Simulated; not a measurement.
Level of theory: DFT PBE, scalar-relativistic, plane waves, PAW. Settings: cutoff 420 eV, Γ-centred meshes spaced at most about 0.3 Å⁻¹, and about 0.25 Å⁻¹ or finer for metals (2π included), Gaussian smearing. No spin polarisation.

Each guess is relaxed in cell and atoms at zero pressure, on a coarse mesh first where it starts far from rest and then on a converged one. The steps can't lower the symmetry of the start, but it can rise. Energies are static (0 K, no zero-point motion).

This guess for Mo₂C isn't its lowest structure:

```
Mo C
1.0
     2.82781    0.00000    0.00000
     0.00000    2.82781    0.00000
     0.00000    0.00000    5.40276
Mo C
2 1
Direct
  0.50000 0.50000 0.27000
  0.50000 0.50000 0.73000
  0.00000 0.00000 0.00000
```

**Question.** Where does the relaxation end?

**Answer.** P4/mmm at 14.4 Å³/atom → P4/mmm at 12.8 Å³/atom. Conventional cell: a = 2.761 Å, c = 5.031 Å. Around Mo lie 4 C at 2.32 Å, 2 Mo at 2.51–2.52 Å and 4 Mo at 2.76 Å; around C lie 8 Mo at 2.32 Å and 4 C at 2.76 Å.

```
Mo C
1.0
     2.76136    0.00000    0.00000
     0.00000    2.76136    0.00000
     0.00000    0.00000    5.03070
Mo C
2 1
Direct
  0.50000 0.50000 0.24947
  0.50000 0.50000 0.75053
  0.00000 0.00000 0.00000
```

**Question.** Compare it with the lowest Mo₂C structure at this level.

**Answer.** It lies 0.88 eV/atom above the lowest of the 11 forms computed, a structure that the Crystallography Open Database (COD) lists. Space group Pbcn (No. 60), orthorhombic, a = 4.746 Å, b = 6.059 Å, c = 5.222 Å. Mo is surrounded by 3 C at 2.10–2.13 Å and 12 Mo at 2.89–3.03 Å; around C lie 6 Mo at 2.10–2.13 Å. That form has 12.5 Å³/atom and no gap on its mesh, nor has the guess's end. Counting C atoms around Mo (those within 1.25 times the shortest such distance or 1.15 times the sum of covalent radii), the guess's end has Mo 4 and the lowest form has Mo 3. Shaken at random and relaxed again, the guess's end falls into a cell with space group I4/mmm (No. 139), 0.32 eV/atom lower, so it is a saddle point or a shallow minimum.

Some types were kept out of the candidates beforehand, so the set may lack a known form.
